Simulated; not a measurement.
# What DFT gives for LaF₃

```
La F
1.0
     4.18202    0.00000    0.00000
    -2.09101    3.62174    0.00000
     0.00000    0.00000    7.41432
La F
2 6
Direct
  0.33333 0.66667 0.25000
  0.66667 0.33333 0.75000
  0.00000 0.00000 0.25000
  0.00000 0.00000 0.75000
  0.33333 0.66667 0.57000
  0.66667 0.33333 0.07000
  0.33333 0.66667 0.93000
  0.66667 0.33333 0.43000
```

Method: r2SCAN, no spin polarisation; PAW, plane waves to 500 eV, 7×7×4 Γ-centred mesh, gaussian occupations (width 0.2746 eV), atoms fixed.

**Electronic structure.** The gap is 6.81 eV, indirect (the least direct gap found is 6.87 eV).
**Stress.** The pressure is -1.3 GPa (compression positive), so with the atoms held at these fractions the cell would first shrink.
**Forces.** The largest is on F5 (and as large on other atoms): 0.67 eV/Å, components (0.00, 0.00, 0.67). It makes 180° with the line to a nearest neighbour, La1 at 2.37 Å, pointing away from it.
**Contacts.** La–F at 2.37 Å: least valence density 0.39 e/Å³ and ELF 0.14 there. F–F at 2.63 Å: least valence density 0.11 e/Å³ and ELF 0.03 there, a closed-shell (ionic or weak) contact. Both are smooth PAW fields, read partly inside the augmentation spheres.
**Formation energy.** -4.47 eV an atom against the elements' usual phases (free molecules for gases, crystals otherwise, with no correction for O₂ or N₂), so it is bound against them; other compounds may still compete. Relaxing would lower it.

Origin: a database entry at a rescaled volume. Caveats: wide smearing; f levels without a U or exact exchange are poorly placed.

The run behind this (8 atoms in its input) took 64 s (wall time) on one thread (processor not recorded). The program was a development build.
